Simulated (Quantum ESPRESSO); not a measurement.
InP: dielectric tensor with BLYP

Crystal: InP.

```
In P
1.0
     4.16811    0.00000    0.00000
    -2.08406    3.60969    0.00000
     0.00000    0.00000    6.83999
In P
2 2
Direct
  0.33333 0.66667 0.00020
  0.66667 0.33333 0.50020
  0.33333 0.66667 0.37480
  0.66667 0.33333 0.87480
```

Measurements of this composition are mostly on another form, of space group No. 216.

```yaml
Program: Quantum ESPRESSO 7.5
Task: dielectric tensor
Functional: BLYP
Potentials_or_basis: PseudoDojo 0.4.1 SR PBE standard
Cutoff: 952 eV
Density_cutoff: 3810 eV
k_mesh: 6 × 6 × 4, shifted
Occupations: fermi-dirac, width 0.05 eV
Spin: no spin polarisation
Mixing_beta: 0.5
Most_SCF_iterations: 120
SCF_threshold: 8e-10 Ry
```

```json
{
  "Pressure": "5.2 GPa",
  "Largest force": "0.009 eV/Å",
  "Electronic dielectric tensor (diagonal)": "12.95, 12.95, 10.07",
  "Born charges (mean of the diagonal)": "In +2.51; P -2.65 e"
}
```

Forces in eV/Å, atoms in the order of the input:
```
In   0.000  0.000  0.009
In   0.000  0.000  0.009
P    0.000  0.000 -0.009
P    0.000  0.000 -0.009
```

Stress tensor (GPa, compression positive):
```
5.15 0.00 0.00
0.00 5.15 0.00
0.00 0.00 5.29
```

Levels at points of the mesh, in eV from the valence-band top:
```csv
k point,band 15,band 16,band 17,band 18,band 19,band 20,band 21,band 22
"(0.00, 0.00, 0.12)",-0.92,-0.70,0.00,0.00,1.16,1.27,4.04,4.04
```

Electronic dielectric tensor:
```
12.95  0.00  0.00
 0.00 12.95  0.00
 0.00  0.00 10.07
```

Born effective charge tensors (e):
atom 1, In
```
2.46 0.00 0.00
0.00 2.46 0.00
0.00 0.00 2.61
```
atom 2, In
```
2.46 0.00 0.00
0.00 2.46 0.00
0.00 0.00 2.61
```
atom 3, P
```
-2.69  0.00  0.00
 0.00 -2.69  0.00
 0.00  0.00 -2.58
```
atom 4, P
```
-2.69  0.00  0.00
 0.00 -2.69  0.00
 0.00  0.00 -2.58
```

Run time: 13 min on 1 thread of Arm Neoverse V1, on a shared host, peak memory 0.14 GiB.

Caveat: the mesh is thin for the dielectric tensor, Born charges and intensities, which usually come out too large; the potentials were made for another functional, which shifts forces and pressure; the cell is more than 3 GPa from zero pressure, which shifts response properties; the Born charges break their sum rule by 0.29 e, a sign of too thin a mesh.
